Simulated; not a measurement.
# HgI: response to strain

Aim: deform HgI (zz strain of +1 %) and compute stress, forces and field gradients with LAPW, PAW and all-electron datasets made for the crystal.

Program: an electronic-structure code. Level of theory: DFT LDA, scalar-relativistic. These are calculated values, not measurements.

**1. Starting point**

It takes space group I4/mmm (No. 139, tetragonal). Conventional cell: a = 4.920 Å, b = 4.920 Å, c = 11.610 Å, α = 90.00°, β = 90.00°, γ = 90.00°. Around Hg (site symmetry 4mm) lie 1 I at 2.68 Å and 1 Hg at 2.69 Å. I (site symmetry 4mm) has 1 Hg at 2.68 Å in its first shell of neighbours.

Structure file:

```
Hg I
1.0
    -2.46000    2.46000    5.80500
     2.46000   -2.46000    5.80500
     2.46000    2.46000   -5.80500
Hg I
2 2
Direct
  0.11600 0.11600 0.00000
  0.88400 0.88400 0.00000
  0.34700 0.34700 0.00000
  0.65300 0.65300 0.00000
```

Atoms are numbered in the order of the input: Hg1, Hg2, I3, I4.

**2. The deformed structure**

Space group I4/mmm before, I4/mmm after.

**3. All-electron LAPW**

File input.yaml:

```yaml
crystal:
  lattice:
    - [-2.46, 2.46, 5.86305]
    - [2.46, -2.46, 5.86305]
    - [2.46, 2.46, -5.86305]
  atoms:
    - { symbol: Hg, position: [0.116, 0.116, 0.0] }
    - { symbol: Hg, position: [0.884, 0.884, 0.0] }
    - { symbol: I, position: [0.347, 0.347, 0.0] }
    - { symbol: I, position: [0.653, 0.653, 0.0] }
kpoints:
  mp_grid: { grid: [8, 8, 8] }
  band_path:
    path:
      - [0.0, 0.0, 0.0]
      - [0.0, 0.0, 0.5]
      - [0.25, 0.25, 0.25]
      - [0.0, 0.5, 0.0]
      - [0.0, 0.0, 0.0]
      - [0.5, 0.5, -0.5]
      - [0.2940111815, 0.7059888185, -0.2940111815]
      - [-0.2940111815, 0.2940111815, 0.2940111815]
      - [0.0, 0.0, 0.0]
    npoints: 5
scf:
  occupations: { method: fermi_dirac, width: 0.02 }
hamiltonian:
  xc: lda
  pseudopotentials: { kind: all_electron, lapw: { basis_error: 0.0005 } }
output:
  forces: true
  stress: true
  eigenvalues: true
```

The run is started by

```bash
$ dft run input.yaml --threads 1 --pin off --max-ram 4096MiB --backend cpu --events-out ev --progress --plain --runs-dir out
```

The log of the run, shortened:

```text
LAPW: plane waves up to 8.956 Å⁻¹, error target 5.0e-4 eV per atom; small_component_spin mean_spin; I in spheres of 1.349 Å, 25 of its electrons in bands, Dirac shells []; Hg in spheres of 1.360 Å, 44 of its electrons in bands, Dirac shells []
[...]
Pseudopotentials: kind: all_electron
Pseudopotential: Hg, LAPW, valence charge 44, Koelling and Harmon's equation, gaussian nucleus
Pseudopotential: I, LAPW, valence charge 25, Koelling and Harmon's equation, gaussian nucleus
Functional definition: SPW92
[...]
Crystal: 4 atoms, lattice volume = 141.923 Å³
Basis set: ecut = 305.5750237289172 eV, 1685 PW (Γ), FFT grids on a1+a3, a2+a3, a3, exchange–correlation at level 2
Bands: 83, of which v1, the nominal top of the filled ones, is band 69 counted from 1 (68 counted from 0)
Symmetry: 16 space group operations
Space group: I4/mmm (ITA 139), of the structure as read, at distance tolerance 5.2e-5 Å
k-points: 59 of 512
[...]
SCF iter   1: F=—  HF=-1454049.208641 eV  |F-HF|=—  |Δ(HF+E_count)|=         —  Δρ=1.59e-2  dr2=8.71e-1  ethr=6.31e-4  ⟨swp⟩=2.6  Hψ=30135  notcnv=0
[...]
the basis was enlarged: its passes take 571.4 KiB over the memory plan, 1 of 1 planned eigensolver slots
[...]
SCF iter   9: F=-1454048.776504 eV  HF=-1454048.776505 eV  |F-HF|=4.19e-9  |Δ(HF+E_count)|=   1.32e-7  Δρ=3.49e-6  dr2=2.33e-8  ethr=3.85e-10  ⟨swp⟩=2.7  Hψ=14160  notcnv=0
[...]
NSCF: frozen V_eff on 41 k-points
SCF converged after 9 iterations
Free energy (F): -1454048.776504 eV
[...]
E sigma→0 (E₀):  -1454048.776504 eV
Fermi energy:    9.384976 eV
[...]
--- Forces (eV/Å), atoms counted from 1 ---
  atom   1  Hg     0.00000000    -0.00000000    -0.86570725
  atom   2  Hg     0.00000000    -0.00000000     0.86570725
  atom   3  I      0.00000000     0.00000000     0.16912552
  atom   4  I     -0.00000000     0.00000000    -0.16912552
[...]
--- Stress (GPa, compression-positive) ---
       -1.505195       0.000000       0.000000
        0.000000      -1.505195      -0.000000
        0.000000      -0.000000      -3.243214
  P = ⅓ Tr σ = -2.0845 GPa (-20.845 kbar)
--- Band table (eV; the first three rows and the last of 59) ---
[...]
```

Wall time 2.7 min (1 thread of Intel Xeon 6975P-C (Granite Rapids), shared host); peak memory 1.2 GiB.

In short: pressure -2.08 GPa; gap 1.28 eV; largest force 0.866 eV/Å.

**4. Frozen-core PAW**

File input.yaml:

```yaml
crystal:
  lattice:
    - [-2.46, 2.46, 5.86305]
    - [2.46, -2.46, 5.86305]
    - [2.46, 2.46, -5.86305]
  atoms:
    - { symbol: Hg, position: [0.116, 0.116, 0.0] }
    - { symbol: Hg, position: [0.884, 0.884, 0.0] }
    - { symbol: I, position: [0.347, 0.347, 0.0] }
    - { symbol: I, position: [0.653, 0.653, 0.0] }
kpoints:
  mp_grid: { grid: [8, 8, 8] }
scf:
  occupations: { method: fermi_dirac, width: 0.02 }
hamiltonian:
  xc: lda
  pseudopotentials: { kind: paw }
output:
  forces: true
  stress: true
  eigenvalues: true
  efg: { contact_densities: true }
```

The run is started by

```bash
$ dft run input.yaml --threads 1 --pin off --max-ram 4096MiB --backend cpu --events-out ev --progress --plain --runs-dir out
```

The log of the run:

```text
I, Hg: output.efg is read without spin–orbit coupling, which moves field gradients at and beside such atoms by some per cent and up to a factor of two; PAW files take it under magnetization.noncollinear and magnetization.spin_orbit
Engine: dft
Pseudopotentials: kind: paw
Pseudopotential: Hg, paw, valence charge 20, recommended cutoff 420 eV (normal)
Pseudopotential: I, paw, valence charge 17, recommended cutoff 420 eV (normal)
[... 1 set-up line as earlier in the session ...]
  exchange = slater_x
  correlation = pw_c
Crystal: 4 atoms, lattice volume = 141.923 Å³
Basis set: ecut = 420 eV, 2775 PW (Γ)
Bands: 45, of which v1, the nominal top of the filled ones, is band 37 counted from 1 (36 counted from 0)
[... 2 set-up lines as earlier in the session ...]
k-points: 59 of 512
Non-local potential: Hg, projectors of the file, l = 0: 3, l = 1: 2, l = 2: 2, l = 3: 1
Non-local potential: I, projectors of the file, l = 0: 2, l = 1: 2, l = 2: 2, l = 3: 2
PAW form: soft (Blöchl's): semilocal exchange-correlation on the pseudo side does not see the compensation charge
PAW frozen core: Hg, regenerated for the run's functional, and the local potential with it (the file was generated under x = pbe(κ = 0.804, μ = 0.2195149727645171), c = pbe(β = 0.06672455060314922))
PAW frozen core: I, regenerated for the run's functional, and the local potential with it (the file was generated under x = pbe(κ = 0.804, μ = 0.2195149727645171), c = pbe(β = 0.06672455060314922))
PAW one-centre angular grid: Hg, 590 points (default); XC on 64 Gauss nodes
PAW one-centre angular grid: I, 590 points (default); XC on 64 Gauss nodes
Initial density: superposition of atomic densities (neutral atoms: chi_scale 0, normalization atom), corrected by the library's trained network
Initial wavefunctions: pseudopotential atomic-orbital guess
Functional: x = slater, c = lda
SCF iter   1: F=—  HF=-41757.316967 eV  |F-HF|=—  |Δ(HF+E_count)|=         —  Δρ=4.13e-3  dr2=1.44e-2  ethr=1.77e-3  ⟨swp⟩=8.5  Hψ=11810  notcnv=0
preconditioner: auto → Resta (q_TF=auto, 2.448 Å⁻¹)  ε∞=4.3  [insulator: Δε(μ)=1.365 eV  Ē_g=10.521 eV  σ=0.020 eV  W_gap=1.00  n_scr=32 (ndim 8)  ℏωp=19.2 eV  f_vac=0.123  D(μ)=0.00/eV (n_scr^D=0)  ε∞_Penn≈4.3]
SCF iter   2: F=—  HF=-41757.314063 eV  |F-HF|=—  |Δ(HF+E_count)|=   2.90e-3  Δρ=2.07e-3  dr2=4.04e-3  ethr=1.94e-5  ⟨swp⟩=2.3  Hψ=4626  notcnv=0  defer=115
SCF iter   3: F=—  HF=-41757.313126 eV  |F-HF|=—  |Δ(HF+E_count)|=   9.38e-4  Δρ=4.79e-4  dr2=2.80e-4  ethr=5.46e-6  ⟨swp⟩=2.9  Hψ=4199  notcnv=0  defer=56
automatic band count: iteration 3 solves 44 bands in place of 45: the levels show a gap, and the empty bands left out lie too high to hold charge; the band table lists the bands solved (type scf.n_extra_bands for more)
SCF iter   4: F=—  HF=-41757.313121 eV  |F-HF|=—  |Δ(HF+E_count)|=   4.42e-6  Δρ=1.22e-4  dr2=2.70e-5  ethr=3.78e-7  ⟨swp⟩=2.2  Hψ=3971  notcnv=0  defer=56
SCF iter   5: F=—  HF=-41757.313016 eV  |F-HF|=—  |Δ(HF+E_count)|=   1.05e-4  Δρ=4.01e-5  dr2=3.06e-6  ethr=3.65e-8  ⟨swp⟩=2.2  Hψ=3508  notcnv=0  defer=56
SCF iter   6: F=—  HF=-41757.313017 eV  |F-HF|=—  |Δ(HF+E_count)|=   1.34e-6  Δρ=9.97e-6  dr2=2.00e-7  ethr=4.14e-9  ⟨swp⟩=2.2  Hψ=4253  notcnv=0  defer=56
SCF iter   7: F=-41757.313017 eV  HF=-41757.313017 eV  |F-HF|=3.51e-9  |Δ(HF+E_count)|=   1.18e-7  Δρ=2.45e-6  dr2=9.16e-9  ethr=1.35e-10  ⟨swp⟩=8.6  Hψ=10318  notcnv=0
SCF 1 converged in 7 iterations: F = -41757.313017 eV  dr2 = 9.16e-9
SCF converged after 7 iterations
Free energy (F): -41757.313017 eV
Harris-Foulkes:  -41757.313017 eV  (|F-HF|=3.51e-9)
Internal energy: -41757.313017 eV  (E = F + TS)
E sigma→0 (E₀):  -41757.313017 eV
Fermi energy:    7.427178 eV
--- Per-component energies (eV) ---
  E_band       = -1770.915090
  E_kinetic    = 1586.338737
  E_local      = -10518.126491  (includes V_loc(G=0)·N_el)
  E_nonlocal   = -10.454790
  E_hartree    = 4842.144687
  E_xc         = -690.687218
  E_vxc        = -778.881873  (∫ρ·V_xc dr)
  E_paw        = -28629.866562  (= ΣΔE_a)
  E_vpaw       = -1734.087499  (= ΣTr[D̂ρ^β])
  E_aug_tail   = 0.001834  (compensation charges beyond the density's cutoff)
  E_ewald      = -8339.377830
  E_core_change = 2.714616  (= ΣΔE_core)
  E_smearing   = -0.000000  (= −TS)
  E_closure    = -0.000000  (closes the sum)
  Σ components = -41757.313017   (vs F -41757.313017, Δ=0.00e0)
--- Forces (eV/Å), atoms counted from 1 ---
  atom   1  Hg     0.00000000    -0.00000000    -0.86547175
  atom   2  Hg    -0.00000000     0.00000000     0.86547175
  atom   3  I      0.00000000    -0.00000000     0.16965914
  atom   4  I      0.00000000    -0.00000000    -0.16965914
  max |Σ_I F_I| component: 2.43e-17 eV/Å
--- Stress (GPa, compression-positive) ---
       -1.512414       0.000000       0.000000
        0.000000      -1.512414       0.000000
        0.000000       0.000000      -3.241428
  P = ⅓ Tr σ = -2.0888 GPa (-20.888 kbar)
--- PAW observables at the nuclei: V_zz in 10²¹ V/m², potentials from the cell's mean, atoms counted from 1 ---
  atom   1  Hg V_zz =   -39.665730   η = 0.0000   by run symmetry: allowed
            electrostatic potential = -16787.988145 V   contact ρ = 14075543.341699 e/Å³
  atom   2  Hg V_zz =   -39.665730   η = 0.0000   by run symmetry: allowed
            electrostatic potential = -16787.988145 V   contact ρ = 14075543.341699 e/Å³
  atom   3  I  V_zz =   +48.845066   η = 0.0000   by run symmetry: allowed
            electrostatic potential = -8888.893727 V   contact ρ = 1597669.866303 e/Å³
  atom   4  I  V_zz =   +48.845066   η = 0.0000   by run symmetry: allowed
            electrostatic potential = -8888.893727 V   contact ρ = 1597669.866303 e/Å³
--- Band table (eV; the first three rows and the last of 59) ---
  k-point 0: bands = ["-107.1365", "-107.1333", "-55.5568", "-55.4769", "-55.3923", "-55.3923", "-55.3856", "-55.3856", "-37.3932", "-37.3901", "-37.3441", "-37.3441", "-37.3438", "-37.3438", "-37.2182", "-37.2176", "-37.2175", "-37.2174", "-5.6352", "-4.8123", "-0.1777", "0.7625", "0.7625", "1.2315", "1.2475", "1.3562", "1.3770", "1.3770", "1.4050", "1.7032", "3.4551", "3.7371", "3.9341", "5.1853", "5.1853", "5.7688", "5.7688", "9.6582", "11.6246", "11.6246", "12.4389", "13.2377", "13.3934", "14.9955"]
  k-point 1: bands = ["-107.1365", "-107.1333", "-55.5568", "-55.4769", "-55.3923", "-55.3923", "-55.3856", "-55.3856", "-37.3932", "-37.3901", "-37.3442", "-37.3441", "-37.3438", "-37.3438", "-37.2182", "-37.2177", "-37.2175", "-37.2174", "-5.5814", "-4.8331", "-0.1723", "0.7359", "0.7601", "1.2065", "1.2572", "1.3249", "1.3308", "1.4013", "1.4525", "1.6684", "3.1611", "3.5488", "3.9964", "5.0627", "5.6916", "5.7442", "6.2366", "9.6715", "10.6104", "11.3121", "12.7146", "13.3471", "13.6558", "14.1987"]
  k-point 2: bands = ["-107.1365", "-107.1333", "-55.5568", "-55.4769", "-55.3923", "-55.3923", "-55.3856", "-55.3856", "-37.3933", "-37.3900", "-37.3444", "-37.3441", "-37.3438", "-37.3436", "-37.2181", "-37.2178", "-37.2174", "-37.2174", "-5.4534", "-4.8910", "-0.1628", "0.6770", "0.7549", "1.1859", "1.2841", "1.2949", "1.3048", "1.4278", "1.4997", "1.6231", "2.8134", "3.4813", "4.2649", "4.7836", "5.4864", "6.0476", "6.4650", "9.7452", "10.6221", "11.0651", "12.1136", "12.7754", "13.4234", "14.5815"]
  k-point 58: bands = ["-107.1365", "-107.1333", "-55.5567", "-55.4770", "-55.3923", "-55.3923", "-55.3856", "-55.3856", "-37.3934", "-37.3899", "-37.3446", "-37.3446", "-37.3434", "-37.3434", "-37.2182", "-37.2177", "-37.2176", "-37.2173", "-5.3426", "-5.1270", "-0.1885", "0.6757", "0.6757", "1.2079", "1.2513", "1.2701", "1.3652", "1.3964", "1.5482", "1.5482", "2.6391", "4.3769", "4.6630", "4.6630", "5.9178", "6.1954", "6.1954", "8.9149", "11.0870", "11.9279", "13.1986", "13.1986", "13.8129", "13.8129"]
```

It took 12 s on 1 thread of Intel Xeon 6975P-C (Granite Rapids), shared host; peak memory 0.63 GiB.

Result: pressure -2.09 GPa; gap on the k mesh 1.36 eV; largest force 0.865 eV/Å; Vzz Hg1 -39.7 (η = 0.00), I3 48.8 (η = 0.00) (10²¹ V/m²).

(Part 1 of 2 ends here.)
